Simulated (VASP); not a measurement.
# BeSe: single point with PBE

Crystal: BeSe.

```
Se Be
1.0
     0.00000    2.53500    2.53500
     2.53500    0.00000    2.53500
     2.53500    2.53500    0.00000
Se Be
1 1
Direct
  0.75000 0.75000 0.75000
  0.00000 0.00000 0.00000
```

```json
{"Program": "VASP 6.6.1", "Task": "single point", "Functional": "PBE", "Potentials or basis": "VASP PAW PBE potentials, release 64 (Se_GW, Be_GW)", "Cutoff": "500 eV", "k mesh": "5 × 5 × 5", "Occupations": "gaussian, width 0.02 eV", "Spin": "no spin polarisation", "Further INCAR settings": "ALGO = Normal; EDIFF = 1e-07"}
```

```yaml
Pressure: 5.8 GPa
Band_gap_on_the_k_mesh: 2.77 eV, indirect (least direct gap 4.67 eV)
```

Levels at points of the mesh, in eV from the valence-band top:
```csv
k point,band 1,band 2,band 3,band 4,band 5,band 6,band 7,band 8
"(0.00, 0.00, 0.00)",-14.09,0.00,0.00,0.00,4.67,4.99,4.99,4.99
```

It took 3.6 s on 1 thread of Intel(R) Xeon(R) 6975P-C (Granite Rapids), with other jobs on the host, peak memory 0.14 GiB.

Caveat: the k mesh is coarse (spacing up to 0.43 Å⁻¹), so the values aren't converged; an odd mesh through Γ misses points on the zone boundary, where band edges often lie.
